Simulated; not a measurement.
Density of states of ScAl (Pm-3m, a = 3.379 Å, b = 3.379 Å, c = 3.379 Å, α = 90.00°, β = 90.00°, γ = 90.00°), in states per eV and primitive cell, averaged over bins of 0.4 eV. Computed with DFT PBE, scalar-relativistic, plane waves, PAW.

Plane waves to 420 eV, a k mesh through Γ of 12×12×12 on the computed 2-atom cell and Gaussian smearing (0.10 eV); no spin polarisation.

The cell is relaxed at this level. The states (both spins) are summed by tetrahedra on a 18×18×18 mesh at the self-consistent density. Energies are bin centres; the table starts no lower than −8 eV and ends at 6 eV, or lower where the solved bands end.

It is a metal at this level.

```tsv
E − E_F (eV)	total	Sc 3d	Al 3p	Al 3s	Sc 4s
-7.85	0.19	0.00	0.02	0.07	0.09
-7.45	0.26	0.00	0.04	0.10	0.10
-7.05	0.32	0.01	0.07	0.13	0.11
-6.65	0.40	0.02	0.09	0.17	0.10
-6.25	0.49	0.03	0.12	0.22	0.09
-5.85	0.66	0.06	0.15	0.35	0.07
-5.45	0.78	0.13	0.18	0.40	0.05
-5.05	0.73	0.19	0.16	0.34	0.02
-4.65	0.55	0.19	0.11	0.24	0.01
-4.25	0.39	0.12	0.13	0.11	0.02
-3.85	0.40	0.10	0.19	0.07	0.03
-3.45	0.47	0.11	0.25	0.06	0.04
-3.05	0.60	0.13	0.34	0.05	0.05
-2.65	0.92	0.24	0.52	0.06	0.07
-2.25	1.84	0.66	1.00	0.07	0.07
-1.85	1.34	0.49	0.75	0.05	0.01
-1.45	1.29	0.54	0.68	0.03	0.01
-1.05	1.14	0.62	0.47	0.02	0.01
-0.65	1.19	0.83	0.30	0.01	0.01
-0.25	0.84	0.61	0.15	0.01	0.04
0.15	0.92	0.69	0.10	0.03	0.08
0.55	2.58	1.98	0.26	0.08	0.17
0.95	3.05	2.25	0.53	0.09	0.09
1.35	2.81	2.16	0.43	0.04	0.04
1.75	3.36	2.68	0.32	0.06	0.05
2.15	1.48	1.24	0.08	0.02	0.02
2.55	1.23	0.97	0.05	0.08	0.01
2.95	0.36	0.20	0.04	0.10	0.00
```

The columns after the total are the Löwdin projections on the occupied valence shells of the potentials. The rest of the total lies in shells that are empty in the free atom, which aren't projected, and between the atoms.

Whether ScAl exists in this form wasn't checked.

Run times: 3 timed runs behind this needed 1.9 to 19 s of wall time each, on one thread of Intel Xeon Platinum 8259CL (Skylake/Cascade Lake), where recorded. For example: PBE single point, 19 s. Launch command of the longest: `dft run input.yaml --threads 1 --pin off --max-ram 2560MiB --backend cpu --events-out ev --progress --plain --runs-dir out`. Some hosts were shared with other jobs. The program was a development build.
